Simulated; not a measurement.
GaP:

```
Ga P
1.0
     3.84172    0.00000    0.00000
    -1.92086    3.32703    0.00000
     0.00000    0.00000    6.33293
Ga P
2 2
Direct
  0.33333 0.66667 0.00005
  0.66667 0.33333 0.50005
  0.33333 0.66667 0.37395
  0.66667 0.33333 0.87395
```

Measurements of this composition are mostly on another form, of space group No. 216.

Base run:

| Quantity | Value |
| --- | --- |
| Program | unnamed code |
| Functional | revPBE |
| Potentials or basis | built-in PAW |
| Cutoff | 420 eV (not typed: the program's choice for these potentials) |
| k mesh | 8 × 8 × 4 |
| Occupations | fermi-dirac, width 0.05 eV |
| Spin | no spin polarisation |

Its results: band gap on the k mesh 1.44 eV, direct; pressure 4.0 GPa; largest force 0.005 eV/Å.

Problem. After a change of settings the same cell gave: band gap on the k mesh 1.38 eV, direct; pressure 6.3 GPa; largest force 0.010 eV/Å. Which change was it?
A. functional from revPBE to PBE; occupations from fermi-dirac, width 0.05 eV to gaussian, width 0.011 eV
B. functional from revPBE to BLYP
C. functional from revPBE to PBE

Solution. B.

Caveats: the PAW data sets come from PBE, with cores solved anew for the run's functional, which leaves a small shift of forces and pressure.

Wall time of the runs with 4 atoms in the input: PBE single point, 6.7 s; BLYP band structure, 18 s; PBE band structure, 24 s; revPBE band structure, 26 s. They ran on 2 threads of AMD EPYC (Zen 3). The times give a sense of scale, and aren't a controlled comparison. The hosts were shared, so the times are rough. The program was a development build.
